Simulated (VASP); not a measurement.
Wanted: the native input for a VASP 6.6.1 run.

```
Task                   : electric field gradients
Functional             : PBE
Potentials or basis    : VASP PAW PBE potentials, release 64 (H, Cl)
Cutoff                 : 520 eV
k mesh                 : 10 × 10 × 10
Occupations            : fermi-dirac, width 0.02 eV
Spin                   : no spin polarisation
Dipole correction      : no
Further INCAR settings : ALGO = Normal; EDIFF = 1e-08; NBANDS = 11
```

The structure of HCl lies in POSCAR:

```
HCl
1.0
    0.0000000000      2.7021580568      2.7979000000
    2.5405336497      0.0000000000      2.7979000000
    2.5405336497      2.7021580568      0.0000000000
H Cl
1 1
Direct
    0.0000000000      0.0000000000      0.0000000000
    0.5000000000      0.5000000000      0.5000000000
```

The cell isn't the ideal one: z stretched by -2 % at fixed volume, PAW files.

These files were run (other wordings do the same):

INCAR

```
  PREC = Accurate
  ENCUT = 520
  EDIFF = 1E-8
  ISMEAR = -1
  SIGMA = 0.02
  LREAL = F
  LASPH = T
  NELM = 100
  ALGO = Normal
  ISIF = 2
  LWAVE = F
  LCHARG = F
  GGA = PE
  LEFG = T
  NBANDS = 11
```

KPOINTS

```
Automatic mesh
0
Gamma
  10 10 10
```

Potentials or basis: VASP PAW PBE potentials, release 64 (H, Cl).

Command:

```bash
$ cat potpaw_PBE.64/H/POTCAR potpaw_PBE.64/Cl/POTCAR > POTCAR
$ mpirun -np 1 vasp_std > vasp.out
```

Results of the run:

The pressure is -9.2 GPa and the band gap on the k mesh is none (metal or under the smearing width).

It took 82 s on 1 thread of Intel(R) Xeon(R) Platinum 8488C (Sapphire Rapids) (shared host), peak memory 0.19 GiB.
